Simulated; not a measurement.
SiO₂: gradients before and after relaxing the atoms

Start: a computed structure from the Materials Project (it need not be an observed phase), atoms as given.

Space group P3_221 (No. 154); a = 4.9166, c = 5.4316 Å, γ = 120.00°.

```
site  Wyckoff  site symmetry       x       y       z
  Si       3a            .2.  0.0000  0.4688  0.3333
   O       6c              1  0.1445  0.7314  0.5478
```

One atom of each set is listed.

Method: Kohn–Sham DFT, PBE, plane waves and PAW, scalar-relativistic, 420 eV cutoff, Γ-centred 6×6×5 k-points, Fermi–Dirac smearing 0.01 eV.

The largest force at the start is 0.28 eV/Å. Relaxing the ions at fixed cell moves them by 0.042 Å at most (atom 8, O) and 0.035 Å rms.

| site | moved (Å) | first shell before | first shell after | V_zz before (10²¹ V/m²) | η before |
| --- | --- | --- | --- | --- | --- |
| Si | 0.011 | 4 O at 1.61–1.62 Å | 4 O at 1.62–1.63 Å | 0.80 | 0.60 |
| O | 0.042 | 2 Si at 1.61–1.62 Å, angle 143° | 2 Si at 1.62–1.63 Å, angle 141° | 9.25 | 0.20 |

**Question.** What are V_zz and η after the relaxation?

**Answer.** 

| site | V_zz after | η after | change of V_zz |
| --- | --- | --- | --- |
| Si | 0.70 | 0.50 | -0.10 |
| O | 9.39 | 0.24 | +0.14 |

The largest change of V_zz is on O, from 9.25 to 9.39. In per cent, |V_zz| changes by -13 on Si, +2 on O (all sites that start above 0.5).

Run times: of two timed runs behind this (inputs of 9 atoms), the shorter took 16 s of wall time and the longer 46 s, on one thread of Arm Neoverse V1. Launch command: `dft run input.yaml --threads 1 --pin off --max-ram 3072MiB --backend cpu --events-out ev --progress --plain --runs-dir out`. The hosts were shared, so the times are rough. The program was a development build.
